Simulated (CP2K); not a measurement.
The system is NbRh.

```xyz
2
Lattice="2.8420 0.0000 0.0000 0.0000 2.8420 0.0000 0.0000 0.0000 3.8090" Properties=species:S:1:pos:R:3 pbc="T T T"
Rh    1.4210    1.4210    1.9045
Nb    0.0000    0.0000    0.0000
```

Base run:

```yaml
Program: CP2K 2026.2
Functional: PBE
Potentials_or_basis: POTENTIAL_UZH Rh GTH-PBE-q17, Nb GTH-PBE-q13; TZV2P-MOLOPT-PBE-GTH basis
Density_cutoff: 6803 eV
k_mesh: 9 × 9 × 7
Occupations: fermi-dirac, width 0.05 eV
Spin: no spin polarisation
```

Its results: band gap on the k mesh none (metal or under the smearing width); pressure 9.3 GPa.

**Question.** The run is repeated on the same cell with these changes: potentials or basis from POTENTIAL_UZH Rh GTH-PBE-q17, Nb GTH-PBE-q13; TZV2P-MOLOPT-PBE-GTH basis to POTENTIAL_UZH Rh GTH-PBE-q17, Nb GTH-PBE-q13; ccGRB-D basis; basis sets from Rh TZV2P-MOLOPT-PBE-GTH-q17, Nb TZV2P-MOLOPT-PBE-GTH-q13 to Rh ccGRB-D-q17, Nb ccGRB-D-q13. What comes out?

**Answer.** Band gap on the k mesh none (metal or under the smearing width); pressure 10.2 GPa.

Caveats: the basis of atomic orbitals isn't converged, which shifts pressures, moduli and gaps.

Of two timed runs behind this (PBE single point; inputs of 2 atoms), the shorter took 25 s of wall time and the longer 86 s, on one thread of Intel Xeon 6975P-C (Granite Rapids). Launch command: `OMP_NUM_THREADS=1 cp2k.psmp -i nbrh_scf.inp -o nbrh_scf.out`. The hosts were shared with other jobs, which can slow a run.
